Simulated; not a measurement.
## What DFT gives for Sr2CrN3

```
Sr Cr N
1.0
     5.69100    0.00000    0.00000
     2.55682    5.34513    0.00000
     2.48023    0.99601    6.06435
Sr Cr N
4 2 6
Direct
  0.34312 0.05436 0.80488
  0.65688 0.94564 0.19512
  0.08398 0.68416 0.67076
  0.91602 0.31584 0.32924
  0.35986 0.55818 0.18368
  0.64014 0.44182 0.81632
  0.12900 0.85680 0.23910
  0.87100 0.14320 0.76090
  0.30900 0.41330 0.99240
  0.69100 0.58670 0.00760
  0.39970 0.33690 0.41220
  0.60030 0.66310 0.58780
```

The numbers come from plane-wave PAW DFT: PBE, no spin polarisation, 420 eV, 4×4×3 (shifted by 0, 0.5, 0 steps) k points, fermi-dirac occupations (width 0.1 eV). Nothing was relaxed.

(1) Is there a gap, and of what kind?

(2) Which element gives electrons and which takes them?

(3) Describe some of the short contacts.

(4) Which orbitals make up the band edges?

Origin: a database entry at a rescaled volume. Caveats: no spin polarisation, so a magnetic state may lie lower; an odd or shifted mesh can miss the band edges, so this level's true gap may be smaller.

## Answers

(1) The gap on the k mesh is 0.78 eV; the mesh may miss the band edges, so the true gap of this level can be smaller.

(2) Bader charges in e: Sr +1.45, Cr +1.49, N -1.51 to -1.42. In the mean Cr gives up most and N takes most.

(3) Cr–N at 1.70 Å: least valence density 1.45 e/Å³ and ELF 0.43 there. Sr–N at 2.61 Å: least valence density 0.23 e/Å³ and ELF 0.13 there, a closed-shell (ionic or weak) contact. These are pseudo-fields; inside the PAW spheres they differ from the all-electron ones.

(4) Within 0.7 eV of the edges, the states project mainly on Cr d (64 %) and N p (23 %) below the gap and on Cr d (50 %) and N p (27 %) above it.

Timing: the run behind this (12 atoms in its input) needed 2 min of wall time on one thread (processor not recorded). The program was a development build.
